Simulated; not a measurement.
# MoSe2: response to strain

Aim: deform MoSe2 (zz strain of +2 %) and compute stress, forces and field gradients with LAPW, PAW and all-electron datasets made for the crystal.

Program: an electronic-structure code. Level of theory: DFT PBE, scalar-relativistic. These are calculated values, not measurements.

## (1) The starting structure

The structure is trigonal, space group R3m (No. 160). Conventional cell: a = 3.292 Å, b = 3.292 Å, c = 19.392 Å, α = 90.00°, β = 90.00°, γ = 120.00°. Mo (site symmetry 3m) has 6 Se at 2.49 Å as nearest neighbours. Se (site symmetry 3m) has 3 Mo at 2.49 Å as nearest neighbours.

As a file:

```cif
data_structure
_symmetry_space_group_name_H-M 'P 1'
_symmetry_Int_Tables_number 1
_cell_length_a 6.7376
_cell_length_b 6.7376
_cell_length_c 6.7376
_cell_angle_alpha 28.281
_cell_angle_beta 28.281
_cell_angle_gamma 28.281
_cell_volume 60.67
loop_
_atom_site_label
_atom_site_type_symbol
_atom_site_fract_x
_atom_site_fract_y
_atom_site_fract_z
_atom_site_occupancy
Mo1 Mo 0.66670 0.66670 0.66670 1
Se1 Se 0.25037 0.25037 0.25037 1
Se2 Se 0.41670 0.41670 0.41670 1
```

Atoms are numbered in the order of the input: Mo1, Se2, Se3.

## (2) The deformed structure

Space group R3m before, R3m after.

## (3) All-electron LAPW

The input, input.yaml:

```yaml
crystal:
  lattice:
    - [1.6460009463, 0.9503190894, 6.59328]
    - [-1.6460009463, 0.9503190894, 6.59328]
    - [0.0, -1.9006381789, 6.59328]
  atoms:
    - { symbol: Mo, position: [0.6667, 0.6667, 0.6667] }
    - { symbol: Se, position: [0.2503666667, 0.2503666667, 0.2503666667] }
    - { symbol: Se, position: [0.4167, 0.4167, 0.4167] }
kpoints:
  mp_grid: { grid: [13, 13, 13] }
  band_path:
    path:
      - [0.0, 0.0, 0.0]
      - [-0.5, -0.5, -0.5]
      - [-0.5, -0.180516502, -0.8194834981]
      - [-0.180516502, 0.1805165019, -0.5]
      - [0.0, 0.0, -0.5]
      - [0.0, 0.0, 0.0]
      - [0.0, 0.340258251, -0.340258251]
      - [-0.340258251, 0.0, -0.659741749]
      - [-0.5, 0.0, -0.5]
    npoints: 5
scf:
  occupations: { method: fermi_dirac, width: 0.08 }
hamiltonian:
  xc: pbe
  pseudopotentials: { kind: all_electron, lapw: { basis_error: 0.001 } }
output:
  forces: true
  stress: true
  eigenvalues: true
```

Started as:

```
dft run input.yaml --threads 1 --pin off --max-ram 4096MiB --backend cpu --events-out ev --progress --plain --runs-dir out
```

Standard output:

```text
LAPW: plane waves up to 8.723 Å⁻¹, error target 1.0e-3 eV per atom; small_component_spin mean_spin; Se in spheres of 1.238 Å, 24 of its electrons in bands, Dirac shells []; Mo in spheres of 1.274 Å, 30 of its electrons in bands, Dirac shells []
Engine: dft
Pseudopotentials: kind: all_electron
Pseudopotential: Mo, LAPW, valence charge 30, Koelling and Harmon's equation, gaussian nucleus
Pseudopotential: Se, LAPW, valence charge 24, Koelling and Harmon's equation, gaussian nucleus
Functional definition: PBE
  parameter kappa = 0.804
  parameter beta = 0.06672455060314922
  exchange = pbe_x(kappa = kappa, mu = beta*pi^2/3)
  correlation = pbe_c(beta = beta)
Crystal: 3 atoms, lattice volume = 61.880 Å³
Basis set: ecut = 289.9339753624702 eV, 709 PW (Γ), FFT grids on a1−a3, a2−a3, a3, exchange–correlation at level 2
Bands: 47, of which v1, the nominal top of the filled ones, is band 39 counted from 1 (38 counted from 0)
Symmetry: 6 space group operations
Space group: R3m (ITA 160), of the structure as read, at distance tolerance 4.0e-5 Å
k-points: 231 of 2197 (time reversal used)
Non-local potential: Mo, projectors of the file, none
Non-local potential: Se, projectors of the file, none
Initial density: superposition of atomic densities (chi_scale 0.1, normalization cell, long waves kept (reshape's long-wave potential 0.20 eV rms))
Initial wavefunctions: plane waves of lowest kinetic energy (no species holds an atomic orbital)
Functional: x = pbe(κ = 0.804, μ = 0.2195149727645171), c = pbe(β = 0.06672455060314922)
iter 1 solved again at ethr=2.77e-3 eV; its pass at ethr=1.00e-1 eV (dr2=2.16e0 eV) is discarded
SCF iter   1: F=—  HF=-242432.100069 eV  |F-HF|=—  |Δ(HF+E_count)|=         —  Δρ=5.11e-2  dr2=2.16e0  ethr=2.77e-3  ⟨swp⟩=2.0  Hψ=67327  notcnv=0
preconditioner: auto → Resta (q_TF=auto, 2.836 Å⁻¹)  ε∞=4.3  [insulator: Δε(μ)=0.937 eV  Ē_g=11.048 eV  σ=0.080 eV  W_gap=0.99  n_scr=28 (ndim 8)  ℏωp=20.0 eV  f_vac=0.149  D(μ)=0.00/eV (n_scr^D=0)  ε∞_Penn≈4.3]
SCF iter   2: F=—  HF=-242431.702984 eV  |F-HF|=—  |Δ(HF+E_count)|=   3.97e-1  Δρ=3.19e-2  dr2=3.09e0  ethr=2.77e-3  ⟨swp⟩=2.8  Hψ=34219  notcnv=0
SCF iter   3: F=—  HF=-242431.249700 eV  |F-HF|=—  |Δ(HF+E_count)|=   4.53e-1  Δρ=1.68e-2  dr2=2.69e-1  ethr=2.77e-3  ⟨swp⟩=2.1  Hψ=30279  notcnv=0
iter 4 solved again at ethr=1.76e-5 eV; its pass at ethr=3.45e-4 eV (dr2=1.37e-2 eV) is discarded
SCF iter   4: F=—  HF=-242431.179494 eV  |F-HF|=—  |Δ(HF+E_count)|=         —  Δρ=2.60e-3  dr2=1.37e-2  ethr=1.76e-5  ⟨swp⟩=2.0  Hψ=56138  notcnv=0
the basis was enlarged: its passes take 277.7 KiB over the memory plan, 1 of 1 planned eigensolver slots
SCF iter   5: F=—  HF=-242431.179537 eV  |F-HF|=—  |Δ(HF+E_count)|=   4.25e-5  Δρ=1.63e-3  dr2=3.28e-3  ethr=1.76e-5  ⟨swp⟩=2.0  Hψ=32129  notcnv=0
SCF iter   6: F=—  HF=-242431.179294 eV  |F-HF|=—  |Δ(HF+E_count)|=   2.43e-4  Δρ=8.38e-4  dr2=9.20e-4  ethr=4.20e-6  ⟨swp⟩=2.0  Hψ=32129  notcnv=0
SCF iter   7: F=—  HF=-242431.179403 eV  |F-HF|=—  |Δ(HF+E_count)|=   1.09e-4  Δρ=1.85e-4  dr2=7.14e-5  ethr=1.18e-6  ⟨swp⟩=2.4  Hψ=32227  notcnv=0
SCF iter   8: F=—  HF=-242431.179438 eV  |F-HF|=—  |Δ(HF+E_count)|=   3.51e-5  Δρ=1.26e-4  dr2=2.53e-5  ethr=9.16e-8  ⟨swp⟩=3.0  Hψ=32746  notcnv=0
SCF iter   9: F=—  HF=-242431.179443 eV  |F-HF|=—  |Δ(HF+E_count)|=   5.13e-6  Δρ=2.48e-5  dr2=7.43e-7  ethr=3.24e-8  ⟨swp⟩=3.0  Hψ=32759  notcnv=0
SCF iter  10: F=—  HF=-242431.179444 eV  |F-HF|=—  |Δ(HF+E_count)|=   7.01e-7  Δρ=1.08e-5  dr2=1.75e-7  ethr=9.52e-10  ⟨swp⟩=3.0  Hψ=33543  notcnv=0
SCF iter  11: F=-242431.179444 eV  HF=-242431.179444 eV  |F-HF|=2.56e-8  |Δ(HF+E_count)|=   5.86e-8  Δρ=4.19e-6  dr2=1.48e-8  ethr=2.25e-10  ⟨swp⟩=3.0  Hψ=33267  notcnv=0
SCF 1 converged in 11 iterations: F = -242431.179444 eV  dr2 = 1.48e-8
NSCF: frozen V_eff on 41 k-points
SCF converged after 11 iterations
Free energy (F): -242431.179444 eV
Harris-Foulkes:  -242431.179444 eV  (|F-HF|=2.56e-8)
Internal energy: -242431.179379 eV  (E = F + TS)
E sigma→0 (E₀):  -242431.179412 eV
Entropy (-TS):   -0.000065 eV (-0.022 meV/atom)
Fermi energy:    13.513819 eV
--- Per-component energies (eV) ---
  E_band       = -7401.857259
  E_kinetic    = 249569.766333
  E_xc         = -8164.247059
  E_electrostatic = -483836.698653  (all electrons and nuclei)
  E_smearing   = -0.000065  (= −TS)
  E_closure    = 0.000000  (closes the sum)
  E_atoms      = -242411.267239  (free atoms, spherical and without spin; not in F)
  Σ components = -242431.179444   (vs F -242431.179444, Δ=0.00e0)
  Basis errors (estimates in eV, not in F): energy 4.3e-4 per atom: plane waves 3.9e-4 (2.2e-4 summed), levels above the bands 2.5e-49, relativity 5.7e-8, radial functions 4.3e-5, core shells 1.2e-6; eigenvalues (radial functions only) 1.0e-6; not estimated: angular momenta, meshes, grids; target (lapw.basis_error) 1.0e-3; muffin-tin radii Se 1.238 Å, Mo 1.274 Å
--- Forces (eV/Å), atoms counted from 1 ---
  atom   1  Mo     0.00000000    -0.00000000     0.10472282
  atom   2  Se     0.00000000     0.00000000    -0.54843567
  atom   3  Se     0.00000000    -0.00000000     0.44372593
  max |Σ_I F_I| component: 1.31e-5 eV/Å
--- Stress (GPa, compression-positive) ---
        3.941872       0.000000       0.000000
        0.000000       3.941872      -0.000000
        0.000000      -0.000000       5.840733
  P = ⅓ Tr σ = 4.5748 GPa (45.748 kbar)
--- Band table (eV; the first three rows and the last of 231) ---
  k-point 0: bands = ["-362.9268", "-362.8990", "-362.8990", "-204.7990", "-204.7990", "-204.7933", "-204.7740", "-204.7740", "-194.9641", "-194.9632", "-134.4488", "-134.4488", "-134.4481", "-134.4481", "-134.3974", "-134.3958", "-48.0711", "-34.6757", "-34.6757", "-34.6746", "-34.6746", "-34.6392", "-34.6392", "-34.6373", "-34.6373", "-34.6247", "-34.6215", "-22.2355", "-22.0515", "-22.0515", "-1.7233", "-0.3876", "6.7214", "10.4856", "10.4856", "11.4934", "11.4934", "12.0769", "12.1365", "15.5871", "15.5871", "15.9777", "15.9777", "18.3437", "21.0957", "21.1536", "23.7392"]
  k-point 1: bands = ["-362.9268", "-362.8990", "-362.8990", "-204.7990", "-204.7990", "-204.7933", "-204.7740", "-204.7740", "-194.9641", "-194.9632", "-134.4488", "-134.4488", "-134.4481", "-134.4481", "-134.3974", "-134.3958", "-48.0697", "-34.6757", "-34.6754", "-34.6746", "-34.6743", "-34.6393", "-34.6392", "-34.6374", "-34.6374", "-34.6246", "-34.6214", "-22.2320", "-22.0672", "-22.0551", "-1.6394", "-0.3492", "6.8265", "10.2755", "10.5701", "11.0950", "11.3547", "12.0658", "12.3684", "15.4084", "15.5478", "15.7082", "15.8583", "18.8308", "21.2104", "21.6321", "23.4945"]
  k-point 2: bands = ["-362.9268", "-362.8990", "-362.8990", "-204.7990", "-204.7990", "-204.7933", "-204.7740", "-204.7740", "-194.9641", "-194.9632", "-134.4489", "-134.4488", "-134.4481", "-134.4481", "-134.3974", "-134.3958", "-48.0659", "-34.6756", "-34.6747", "-34.6746", "-34.6736", "-34.6394", "-34.6393", "-34.6377", "-34.6374", "-34.6243", "-34.6211", "-22.2225", "-22.1104", "-22.0649", "-1.3971", "-0.2386", "7.1155", "9.7446", "10.4234", "10.8099", "11.0162", "12.0382", "12.3473", "14.8166", "15.3322", "15.5456", "16.0045", "19.6600", "21.5300", "22.2237", "23.0361"]
  k-point 230: bands = ["-362.9268", "-362.8990", "-362.8990", "-204.7990", "-204.7990", "-204.7933", "-204.7740", "-204.7740", "-194.9641", "-194.9632", "-134.4488", "-134.4488", "-134.4481", "-134.4481", "-134.3974", "-134.3958", "-48.0697", "-34.6757", "-34.6754", "-34.6746", "-34.6743", "-34.6393", "-34.6393", "-34.6374", "-34.6373", "-34.6245", "-34.6216", "-22.2321", "-22.0672", "-22.0551", "-1.4368", "-0.6581", "7.7331", "9.7996", "10.2592", "10.5556", "11.3791", "11.5371", "12.9667", "15.4247", "15.6521", "15.7102", "15.8335", "19.2729", "21.9484", "22.6500", "22.9904"]
```

Wall time 5.5 min (1 thread of Arm Neoverse V2, shared host); peak memory 1.2 GiB.

This run gives: pressure 4.57 GPa; gap 1.00 eV, indirect from T to Γ–S0; largest force 0.548 eV/Å.

## (4) PAW with frozen cores

The input, input.yaml:

```yaml
crystal:
  lattice:
    - [1.6460009463, 0.9503190894, 6.59328]
    - [-1.6460009463, 0.9503190894, 6.59328]
    - [0.0, -1.9006381789, 6.59328]
  atoms:
    - { symbol: Mo, position: [0.6667, 0.6667, 0.6667] }
    - { symbol: Se, position: [0.2503666667, 0.2503666667, 0.2503666667] }
    - { symbol: Se, position: [0.4167, 0.4167, 0.4167] }
kpoints:
  mp_grid: { grid: [13, 13, 13] }
scf:
  occupations: { method: fermi_dirac, width: 0.08 }
hamiltonian:
  xc: pbe
  pseudopotentials: { kind: paw }
output:
  forces: true
  stress: true
  eigenvalues: true
  efg: { contact_densities: true }
```

Started as:

```
dft run input.yaml --threads 1 --pin off --max-ram 4096MiB --backend cpu --events-out ev --progress --plain --runs-dir out
```

Standard output (excerpt; [...] marks lines left out):

```text
[...]
Mo: output.efg is read without spin–orbit coupling, which moves field gradients at and beside such atoms by some per cent and up to a factor of two; PAW files take it under magnetization.noncollinear and magnetization.spin_orbit
[...]
Pseudopotentials: kind: paw
Pseudopotential: Mo, paw, valence charge 14, recommended cutoff 420 eV (normal)
Pseudopotential: Se, paw, valence charge 16, recommended cutoff 420 eV (normal)
[... 1 set-up line as earlier in the session ...]
[...]
Crystal: 3 atoms, lattice volume = 61.880 Å³
Basis set: ecut = 420 eV, 1241 PW (Γ), FFT grids on a1−a3, a2−a3, a3, exchange–correlation on 48×48×96 points (8 copies of the dense FFT grid, shifted against one another)
Bands: 28, of which v1, the nominal top of the filled ones, is band 23 counted from 1 (22 counted from 0)
[... 1 set-up line as earlier in the session ...]
[...]
  atom   1  Mo     0.00000000    -0.00000000     0.10455054
  atom   2  Se     0.00000000     0.00000000    -0.54891788
  atom   3  Se    -0.00000000    -0.00000000     0.44426815
[...]
--- Stress (GPa, compression-positive) ---
        3.935418       0.000000      -0.000000
        0.000000       3.935418      -0.000000
        0.000000      -0.000000       5.840464
  P = ⅓ Tr σ = 4.5704 GPa (45.704 kbar)
--- PAW observables at the nuclei: V_zz in 10²¹ V/m², potentials from the cell's mean, atoms counted from 1 ---
  atom   1  Mo V_zz =    -7.213650   η = 0.0000   by run symmetry: allowed
            electrostatic potential = -6352.322354 V   contact ρ = 595249.703884 e/Å³
  atom   2  Se V_zz =   -10.550533   η = 0.0000   by run symmetry: allowed
            electrostatic potential = -4713.767721 V   contact ρ = 262887.630253 e/Å³
  atom   3  Se V_zz =   -10.626771   η = 0.0000   by run symmetry: allowed
            electrostatic potential = -4713.763936 V   contact ρ = 262887.701080 e/Å³
--- Band table (eV; the first three rows and the last of 231) ---
[...]
```

It took 27 s on 1 thread of Arm Neoverse V2, shared host; peak memory 0.58 GiB.

Read from it: pressure 4.57 GPa; gap on the k mesh 1.01 eV (an odd mesh misses the zone boundary); largest force 0.549 eV/Å; Vzz Mo1 -7.21 (η = 0.00), Se2 -10.55 (η = 0.00), Se3 -10.63 (η = 0.00) (10²¹ V/m²).

## (5) Datasets made for this crystal

Changes to input.yaml since step 4:

```diff
@@ -15,3 +15,3 @@
   xc: pbe
-  pseudopotentials: { kind: paw }
+  pseudopotentials: { kind: all_electron, datasets: crystal }
 output:
```

Started as:

```
dft run input.yaml --threads 1 --pin off --max-ram 4096MiB --backend cpu --events-out ev --progress --plain --runs-dir out
```

Standard output (excerpt; [...] marks lines left out):

```text
[...]
band count auto-derived: 15 (N_el = 18.0; filled up to band 9; 13 by the electrons, moments and atoms)
Mo: output.efg is read without spin–orbit coupling, which moves field gradients at and beside such atoms by some per cent and up to a factor of two; PAW files take it under magnetization.noncollinear and magnetization.spin_orbit
[...]
[... 1 set-up line as earlier in the session ...]
Pseudopotential: Mo, paw, valence charge 14, recommended cutoff 280 eV (normal), Koelling and Harmon's equation, gaussian nucleus
Pseudopotential: Se, paw, valence charge 16, recommended cutoff 280 eV (normal), Koelling and Harmon's equation, gaussian nucleus
[... 1 set-up line as earlier in the session ...]
[...]
Crystal: 3 atoms, lattice volume = 61.880 Å³
Basis set: ecut = 280 eV, 683 PW (Γ), FFT grids on a1−a3, a2−a3, a3, exchange–correlation on 48×48×90 points (8 copies of the dense FFT grid, shifted against one another)
[...]
        3.938911       0.000000      -0.000000
        0.000000       3.938911      -0.000000
        0.000000      -0.000000       5.838215
  P = ⅓ Tr σ = 4.5720 GPa (45.720 kbar)
  It holds what live shells' own plane waves past their cutoff add
--- PAW observables at the nuclei: V_zz in 10²¹ V/m², potentials from the cell's mean, atoms counted from 1 ---
  atom   1  Mo V_zz =    -7.241428   η = 0.0000   by run symmetry: allowed
            electrostatic potential = -6352.425293 V   contact ρ = 595303.823711 e/Å³
  atom   2  Se V_zz =   -10.690113   η = -0.0000   by run symmetry: allowed
            electrostatic potential = -4713.718041 V   contact ρ = 262958.078262 e/Å³
  atom   3  Se V_zz =   -10.759597   η = 0.0000   by run symmetry: allowed
            electrostatic potential = -4713.716123 V   contact ρ = 262958.142528 e/Å³
--- Band table (eV; the first three rows and the last of 231) ---
  k-point 0: bands = ["-1.7233", "-0.3876", "6.7215", "10.4856", "10.4856", "11.4935", "11.4935", "12.0769", "12.1365", "15.5872", "15.5872", "15.9777", "15.9777"]
[...]
```

Wall time 53 s (1 thread of Arm Neoverse V2, shared host); peak memory 1.3 GiB.

Result: pressure 4.57 GPa; gap on the k mesh 1.01 eV (an odd mesh misses the zone boundary); largest force 0.549 eV/Å; Vzz Mo1 -7.24 (η = 0.00), Se2 -10.69 (η = 0.00), Se3 -10.76 (η = 0.00) (10²¹ V/m²).

## (6) Side by side

Stress (GPa, compression positive):

| method | xx | yy | zz | yz | xz | xy |
| --- | --- | --- | --- | --- | --- | --- |
| LAPW | 3.94 | 3.94 | 5.84 | 0.00 | 0.00 | 0.00 |
| PAW | 3.94 | 3.94 | 5.84 | 0.00 | 0.00 | 0.00 |
| crystal datasets | 3.94 | 3.94 | 5.84 | 0.00 | 0.00 | 0.00 |

Forces (eV/Å):

```csv
atom,LAPW x,LAPW y,LAPW z,PAW x,PAW y,PAW z,crystal datasets x,crystal datasets y,crystal datasets z
Mo1,0.000,0.000,0.105,0.000,0.000,0.105,0.000,0.000,0.105
Se2,0.000,0.000,-0.548,0.000,0.000,-0.549,0.000,0.000,-0.549
Se3,0.000,0.000,0.444,0.000,0.000,0.444,0.000,0.000,0.444
```

```
          method  pressure (GPa)  gap on the k mesh (eV)  largest force (eV/Å)  Vzz Mo1 (10²¹ V/m²)  Vzz Se2 (10²¹ V/m²)  Vzz Se3 (10²¹ V/m²)  SCF cycles, all passes
            LAPW            4.57                    1.01                 0.548                    –                    –                    –                      11
             PAW            4.57                    1.01                 0.549                -7.21               -10.55               -10.63                       7
crystal datasets            4.57                    1.01                 0.549                -7.24               -10.69               -10.76                      11
```

## (7) Summary of results

| quantity | value |
| --- | --- |
| pressure | LAPW 4.57, PAW 4.57, crystal datasets 4.57 GPa |
| largest shear or deviatoric stress (LAPW) | 1.27 GPa |

In words: The largest part of the stress beyond the pressure is 1.27 GPa in size, in the zz component; the atoms are carried along and not relaxed. No run of the undeformed cell stands beside it, so the pressure holds what the given cell had before the change. PAW: stress within 0.01 GPa of LAPW, forces within 1 meV/Å. Crystal datasets: stress within 0.01 GPa of LAPW, forces within 1 meV/Å.
